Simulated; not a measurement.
**Energy ranking of KCl structures**

These are results of DFT r2SCAN, scalar-relativistic, plane waves, PAW, not measurements. Settings: cutoff 500 eV, Γ-centred meshes no coarser than 0.19 Å⁻¹ for metals and 0.3 Å⁻¹ for insulators (2π included), Gaussian smearing.

These are static lattice energies at zero pressure. The comparison covers the computed candidates alone. No run is spin-polarised.

| # | started from | space group | atoms | V (Å³/atom) | ΔE (meV/atom) | gap on mesh (eV) |
| --- | --- | --- | --- | --- | --- | --- |
| 1 | database cell | Fm-3m (No. 225) | 2 | 31.2 | 0 | 5.83 |
| 2 | database cell | Pm-3m (No. 221) | 2 | 26.8 | 49 | 5.80 |
| 3 | CoSn type, changed | P6/mmm (No. 191) | 6 | 34.0 | 214 | 4.18 |

The lowest structure: Space group Fm-3m (No. 225), cubic, a = 6.293 Å. K has 6 Cl at 3.15 Å; Cl has 6 K at 3.15 Å. Its energy against the elements is -2.238 eV/atom. The zero of energy is the lowest elemental structures computed at the same level (Cl₂ as a molecule); no fitted shifts are applied.

```
K Cl
1.0
     0.00000    3.14647    3.14647
     3.14647    0.00000    3.14647
     3.14647    3.14647    0.00000
K Cl
1 1
Direct
  0.00000 0.00000 0.00000
  0.50000 0.50000 0.50000
```

The second: Space group Pm-3m (No. 221), cubic, a = 3.771 Å. K is coordinated by 8 Cl at 3.27 Å and 6 K at 3.77 Å; Cl has 8 K at 3.27 Å and 6 Cl at 3.77 Å.

At what pressure would number 2, the only denser structure, take over if both were incompressible?

ΔE/ΔV is 49 meV/atom over 31.15 − 26.82 Å³/atom, about 1.8 GPa. This crude estimate ignores compression.

Run times: 9 of the runs behind this took 6.9 s to 3.1 min of wall time each (median 14 s), on one thread of Arm Neoverse V1 or Intel Xeon Platinum 8488C (Sapphire Rapids), where recorded. Some hosts were shared, so the times are rough. The program was a development build.
